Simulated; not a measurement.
A calculation with the unnamed code. Plane-wave DFT: an element X is put into a periodic supercell of the crystal below and the atoms relax. X is one of the candidates, and is told by the neutral defect's formation energy over the elements (uncorrected), its moments where the run had spin, and its relaxed neighbours, eight at most.

```
cell
1.0
     1.9587   -7.1672    0.0000
     1.9587    7.1672    0.0000
     0.0000    0.0000    3.7636
Gd In Ni
2 1 2
Direct
  0.3626 0.6374 0.5000
  0.6374 0.3626 0.5000
  0.0000 0.0000 0.0000
  0.1992 0.8008 0.0000
  0.8008 0.1992 0.0000
```

host atoms in supercell: 20
functional: PBE
wave cutoff: 420 eV
k mesh: 3, 3, 3
k shift: 0, 0, 0 mesh steps
gaussian smearing: 0.05 eV
start displacement: 0.05 angstrom
electrons started on: no chosen atoms
candidate elements: Li, Cl, Sc, Sr, Nb, Bi
found formation energy: 1.673 eV
found moment change of cell: 0.54 muB
found absolute moment of cell: 57.74 muB
found largest move from host sites: 0.394 angstrom
found added atom moment: 0.03 muB

```tsv
supercell vector	supercell times a (host cell vectors)	supercell times b (host cell vectors)	supercell times c (host cell vectors)
A	-2	-2	0
B	1	0	1
C	0	1	1
```

| change element | change kind | change place a (host cell vectors) | change place b (host cell vectors) | change place c (host cell vectors) |
| --- | --- | --- | --- | --- |
| X | interstitial | -0.5625 | -1.4375 | 1 |

| found neighbour element | found neighbour distance (angstrom) |
| --- | --- |
| In | 2.422 |
| In | 2.422 |
| Gd | 2.608 |
| Gd | 2.613 |
| Ni | 2.867 |
| Ni | 2.868 |

Question: Which element is X?

Answer: Li.

Caveats: Gd without a U keeps its half-filled shell, but its 4f levels lie too near the Fermi level; open f or d shells may hold a state above the lowest; one random start near the defect, so other minima are possible; the supercell is small.

Wall times: PBE single point (20 atoms), 67 s; PBE cell relaxation (5 atoms), 1.8 min; PBE relaxation (21 atoms), 17 min. They ran on 8 threads of Arm Neoverse V2. Launch command: `dft run input.yaml --threads 8 --pin off --max-ram 14336MiB --backend cpu --events-out ev --progress --plain --runs-dir out`. This isn't a like-for-like benchmark. The machines were shared, so the times are rough. The program was a development build.
